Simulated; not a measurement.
TiO: a faulty run and its cure

Someone meant to compute TiO with PBEsol, plane waves and PAW and wrote this input.

```yaml
crystal:
  lattice:
    - [2.8516080131, 0.0, 0.0]
    - [-1.4258040066, 2.469564981, 0.0]
    - [0.0, 0.0, 5.567503]
  atoms:
    - { symbol: Ti, position: [0.3513609107, 0.6974201945, 0.2623449078] }
    - { symbol: Ti, position: [0.5864356228, 0.257773511, 0.7413264089] }
    - { symbol: O, position: [-0.0080750877, 0.0243527728, -0.0198194323] }
    - { symbol: O, position: [-0.0170790925, -0.0765522673, 0.520432862] }
basis:
  ecutwfc: 420
kpoints:
  mp_grid: { grid: [12, 12, 4] }
hamiltonian:
  xc: pbesol
scf:
  occupations: { method: gaussian, width: 0.1 }
output:
  forces: true
  stress: true
  eigenvalues: true
relax:
  adjacent_minimum: "off"
  f_tol: 0.005
  max_steps: 3
  cell: { stress_tol: 0.05 }
```

Command:

```bash
dft run input.yaml --threads 1 --pin off --max-ram 2560MiB --backend cpu --events-out ev --progress --plain --runs-dir out
```

From the log (HF is the Harris–Foulkes energy, dr2 the density residual in eV):

```text
SCF iter   1: HF=-6074.132770 eV  Δρ=2.21e-2  dr2=2.04e-1
SCF iter   2: HF=-6074.100353 eV  Δρ=8.27e-3  dr2=3.78e-2
SCF iter   3: HF=-6074.095671 eV  Δρ=2.43e-3  dr2=3.84e-3
SCF iter   4: HF=-6074.095120 eV  Δρ=5.19e-4  dr2=1.54e-4
   ...
SCF 1 converged in 9 iterations: F = -6074.095099 eV  dr2 = 8.31e-9
relax step   1: F+E_penalty+E_count = -6074.09509938 eV  Δ(F+E_penalty+E_count) = +0.000e0 eV  max|allowed force component| = 1.603e0 eV/Å  Δτ_max = 0.0000 Å  P = -1.960 GPa  Ω = 39.208 Å³  (9 SCF iters, dr2 threshold 1.00e-7 eV, accepted)
Crystal: 4 atoms, lattice volume = 38.266 Å³
Basis set: ecut = 420 eV, 749 PW (Γ), exchange–correlation on 40×40×80 points (8 copies of the dense FFT grid, shifted against one another)
Initial density: handed on by an earlier stage of this run
SCF 2 converged in 9 iterations: F = -6074.476675 eV  dr2 = 1.12e-8
relax step   2: F+E_penalty+E_count = -6074.47667515 eV  Δ(F+E_penalty+E_count) = -3.816e-1 eV  max|allowed force component| = 1.029e0 eV/Å  Δτ_max = 0.0822 Å  P = -0.686 GPa  Ω = 38.266 Å³  energy of the carried Pulay correction = +3.896e-3 eV  (9 SCF iters, dr2 threshold 4.00e-7 eV, accepted)
Crystal: 4 atoms, lattice volume = 36.846 Å³
Basis set: ecut = 420 eV, 727 PW (Γ), exchange–correlation on 40×40×80 points (8 copies of the dense FFT grid, shifted against one another)
SCF iter  10: HF=-6074.671480 eV  Δρ=3.72e-6  dr2=6.48e-9
SCF iter  11: HF=-6074.671480 eV  Δρ=9.39e-7  dr2=2.42e-10
SCF iter  12: F=-6074.671480 eV  HF=-6074.671480 eV  Δρ=1.96e-7  dr2=1.50e-11
SCF 3 converged in 12 iterations: F = -6074.671480 eV  dr2 = 1.50e-11
relax step   3: F+E_penalty+E_count = -6074.67147989 eV  Δ(F+E_penalty+E_count) = -1.948e-1 eV  max|allowed force component| = 7.519e-1 eV/Å  Δτ_max = 0.1195 Å  P = +5.654 GPa  Ω = 36.846 Å³  energy of the carried Pulay correction = +9.955e-3 eV  (12 SCF iters, accepted)
Step failed. What follows is not a result of the run: it is the report of the last solve that finished, which converged after 12 SCF iterations.
Free energy (F): -6074.671480 eV
E sigma→0 (E₀):  -6074.669010 eV
Entropy (-TS):   -0.004939 eV (-1.235 meV/atom)
Fermi energy:    18.174094 eV
--- Forces (eV/Å), atoms counted from 1 ---
  atom   1  Ti     0.15890383    -0.19301597     0.75189826
  atom   2  Ti     0.23832026    -0.01512398    -0.20133903
  atom   3  O     -0.18408332     0.13071873    -0.52575597
  atom   4  O     -0.21314074     0.07742112    -0.02480195
--- Stress (GPa, compression-positive) ---
        5.386809       0.109721       0.820458
        0.109721       2.686172       0.748358
        0.820458       0.748358       6.799211
  P = ⅓ Tr σ = 4.9574 GPa (49.574 kbar)
```

**Question.** What is the cause?
A. A total moment locked at a wrong value
B. A smearing wider than the gap allows
C. A relaxation cut at too few steps
D. A cutoff far under the potentials' need
E. Too few SCF iterations allowed

**Answer.** C. Forces or stress still stood over their tolerances at the last step allowed. The cure is more steps.

The change to the input:

```diff
 relax:
-  max_steps: 3
+  max_steps: 100
```

With the mended input the run converges and gives a pressure of -0.01 GPa, no gap.

The mended run took 4.3 min on 1 thread of Intel(R) Xeon(R) Platinum 8259CL CPU @ 2.50GHz (Skylake/Cascade Lake) (shared host), peak memory 0.64 GiB.

This form isn't the usual stable structure of the compound.